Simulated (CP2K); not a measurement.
Runs of CP2K 2026.2 on LaAg. Symmetry: Pm-3m, No. 221, cubic system. The conventional cell has a = 3.760 Å, b = 3.760 Å, c = 3.760 Å, α = 90.00°, β = 90.00°, γ = 90.00°. Around La (site symmetry m-3m) lie 8 Ag at 3.26 Å. Around Ag (site symmetry m-3m) lie 8 La at 3.26 Å. 

```tsv
task	level	potentials or basis	smearing	NGRIDS	CUTOFF of the grids	points a segment of the path (NPOINTS)	bands added on the path	gap on the mesh (eV)	pressure (GPa)	V0 of scaled cells (Å³/atom)	B0 (GPa)
equation of state	LDA	GTH_POTENTIALS La GTH-PADE-q11, Ag GTH-PADE-q11; TZVP-MOLOPT-SR-GTH, TZVP-MOLOPT-PBE-GTH basis	fermi-dirac 0.01 eV	5	450 Ry	-	-	-	-	25.61	67
band structure	r2SCAN	POTENTIAL_UZH La GTH-SCAN-q11, Ag GTH-SCAN-q11; TZVP-MOLOPT-SR-GTH, TZVP-MOLOPT-SCAN-GTH basis	fermi-dirac 0.01 eV	5	675 Ry	8	6	none	(a)	-	-
band structure	LDA	GTH_POTENTIALS La GTH-PADE-q11, Ag GTH-PADE-q11; TZVP-MOLOPT-SR-GTH, TZVP-MOLOPT-PBE-GTH basis	fermi-dirac 0.05 eV	5	450 Ry	10	2	none	-2.2	-	-
equation of state	r2SCAN	POTENTIAL_UZH La GTH-SCAN-q11, Ag GTH-SCAN-q11; TZVP-MOLOPT-SR-GTH, TZVP-MOLOPT-SCAN-GTH basis	fermi-dirac 0.05 eV	4	675 Ry	-	-	-	-	27.50	(b)
```

Alike in all rows: no spin polarisation; cell as given; k mesh 7 × 7 × 7.

Problem. Fill in the values left out.

Solution. (a) 2.0; (b) 56.

Caveats: the basis of atomic orbitals isn't converged, which shifts pressures, moduli and gaps.

A k mesh can miss the band edges, and the runs leave out spin-orbit coupling on Ag, La.

A gap of «none» marks a metal or a gap under the smearing width.

Not every run made on this cell is shown here.

Wall times with 2 atoms in the input: LDA band structure, 58 s; r2SCAN band structure, 2.7 min; LDA equation of state, 7.8 min; r2SCAN equation of state, 25 min. They ran on one thread of Arm Neoverse V2. Each time covers all that its run computed. The hosts were shared, so the times are rough.
